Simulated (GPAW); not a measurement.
Runs of GPAW 26.7.0 on HfPbO3. Symmetry: Pm-3m, No. 221, cubic system. Conventional cell: a = 4.155 Å, b = 4.155 Å, c = 4.155 Å, α = 90.00°, β = 90.00°, γ = 90.00°. Pb (site symmetry m-3m) is surrounded by 12 O at 2.94 Å. Hf (site symmetry m-3m) has 6 O at 2.08 Å as nearest neighbours. O (site symmetry 4/mmm) is surrounded by 2 Hf at 2.08 Å. The cell comes from a database or a generator and needn't be the stable form of this composition.

```csv
task,level,potentials or basis,cell,k mesh,smearing,optimizer,fmax,max steps,convergence,eigensolver,gap on the mesh (eV),pressure (GPa),relaxed volume (Å³/atom)
relaxation of cell and atoms,PBEsol+D3(BJ),"PAW data sets generated in the run's folder for this functional, pw",relaxed,6 × 6 × 6,fermi-dirac 0.05 eV,BFGS,0.02 eV/Å,60,density=1e-05 forces=0.0001,-,2.35,0.0,(a)
relaxation of cell and atoms,PBEsol,"PAW data sets generated in the run's folder for this functional, pw",relaxed,6 × 6 × 6,fermi-dirac 0.05 eV,BFGS,0.02 eV/Å,60,density=1e-05 forces=0.0001,-,2.35,0.1,14.01
single point,PBE,"GPAW PAW data sets (gpaw-data 1.2.1), pw",as given,7 × 7 × 7,gaussian 0.02 eV,-,-,-,-,-,2.69,1.6,-
relaxation of cell and atoms,PBEsol+D4,"PAW data sets generated in the run's folder for this functional, pw",relaxed,6 × 6 × 6,fermi-dirac 0.05 eV,BFGS,0.02 eV/Å,60,density=1e-05 forces=0.0001,-,2.35,0.0,13.90
relaxation of cell and atoms,PBEsol+D3(BJ)+ATM,"PAW data sets generated in the run's folder for this functional, pw",relaxed,6 × 6 × 6,fermi-dirac 0.05 eV,BFGS,0.02 eV/Å,60,density=1e-05 forces=0.0001,-,2.35,0.0,(b)
relaxation of cell and atoms,PBEsol+D3,"PAW data sets generated in the run's folder for this functional, pw",relaxed,6 × 6 × 6,fermi-dirac 0.05 eV,BFGS,0.02 eV/Å,60,density=1e-05 forces=0.0001,-,2.35,0.2,13.90
density of states,BLYP,"PAW data sets generated in the run's folder for this functional, pw",as given,7 × 7 × 7,improved-tetrahedron-method,-,-,-,-,davidson,2.77,5.2,-
```

Alike in all rows: no spin polarisation; cutoff (eV) 800.

Q: Fill in the values left out.

A: (a) 13.80; (b) 13.83.

Caveats: spin-orbit coupling is left out, which as a rule narrows the gap of such compounds by several tenths of an eV; the real-space grid changes only in steps as the cell moves (some runs); an odd mesh through Γ misses points on the zone boundary, where band edges often lie (some runs).

A k mesh can miss the band edges, and the runs leave out spin-orbit coupling on Hf, Pb.

Time and hardware: 7 timed runs behind this (inputs of 5 atoms) took 60 s to 6 min of wall time each (median 4.7 min), on one thread of Arm Neoverse V1 or Intel Xeon at 2.5 GHz (Skylake/Cascade Lake). For example: PBE single point, 60 s; PBEsol+D3 cell relaxation, 4.6 min; PBEsol cell relaxation, 4.7 min; PBEsol+D3(BJ) cell relaxation, 5.7 min; PBEsol+D4 cell relaxation, 6 min. This isn't a like-for-like benchmark. The hosts were shared, so the times are rough.
